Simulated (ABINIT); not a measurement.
Something may be wrong with this ABINIT 10.8.3 (patched build) calculation of LuP.

File run.py:

```python
import json, os
import numpy as np
from ase.units import GPa
from ase.calculators.mixing import SumCalculator
from dftd4.ase import DFTD4
from ase.calculators.abinit import Abinit, AbinitProfile
from ase.io import read

atoms = read('POSCAR')
atoms.set_initial_magnetic_moments([0.5, 0.0])

profile = AbinitProfile(command='abinit', pp_paths=[os.path.abspath('pseudos')])
params = dict(
    pps='pawxml', xc='PBE',
    chksymtnons=0,
    tolsym=1e-06,
    ecut=23,
    pawecutdg=1224.5124,
    kptopt=1,
    ngkpt=[8, 8, 8],
    nshiftk=1,
    shiftk=[0.0, 0.0, 0.0],
    ixc=11,
    nband=19,
    occopt=1,
    spinmagntarget=0.0,
    nstep=50,
    tolvrs=1e-09,
    diemac=6.0,
    prtwf=0,
    prtden=0,
)

atoms.calc = SumCalculator([Abinit(profile=profile, directory='run', **params), DFTD4(method='pbe')])
energy = atoms.get_potential_energy()
forces = atoms.get_forces()
stress = atoms.get_stress()
print(f'energy {energy:.6f} eV')
print('forces (eV/A)')
print(np.round(forces, 5))
print('stress (GPa, Voigt, tension positive)', np.round(stress / GPa, 4))
json.dump(dict(energy=energy, forces=forces.tolist(), stress=stress.tolist(), cell=atoms.cell.tolist(), frac=atoms.get_scaled_positions(wrap=False).tolist()), open('results.json', 'w'))
```

POSCAR

```
LuP
1.0
    0.0000000000      2.7618574834      2.7618574834
    2.7618574834      0.0000000000      2.7618574834
    2.7618574834      2.7618574834      0.0000000000
Lu P
1 1
Direct
   -0.0454660000      0.0244480000     -0.0244090000
    0.5020090000      0.5311290000      0.4991840000
```

Potentials or basis: JTH PAW PBE v2.0.

Launch:

```bash
$ python run.py
```

Output:

```text
Traceback (most recent call last):
  File "./run.py", line 35, in <module>
  File "ase/atoms.py", line 1971, in get_potential_energy
  File "ase/abc.py", line 25, in get_potential_energy
  File "ase/calculator.py", line 517, in get_property
  File "ase/mixing.py", line 97, in calculate
  File "ase/mixing.py", line 52, in get_properties
  File "ase/mixing.py", line 33, in get_property
  File "ase/calculator.py", line 517, in get_property
  File "ase/genericfileio.py", line 336, in calculate
  File "ase/abinit.py", line 66, in execute
  File "ase/genericfileio.py", line 104, in run
  File "subprocess.py", line 413, in check_call
subprocess.CalledProcessError: Command '['abinit', 'abinit.in']' returned non-zero exit status 14.
```

abinit.abo:

```text
.Version 10.8.3 of ABINIT
 Symmetries : space group P1 (#  1); Bravais aP (primitive triclinic)
[... 128 lines left out ...]
    Action: decrease nband or, alternatively, increase ecut
...
```

Q: Diagnose the run.

A: The input was rejected before any iteration. The input holds a flaw that was put in on purpose: cutoff in hartree passed where ASE takes eV (ecut = 23).

Run time: the PBE+D4 single point behind this (2 atoms in its input) lasted 1.3 s of wall time on one thread of Intel Xeon 6975P-C (Granite Rapids). The host was shared with other jobs.
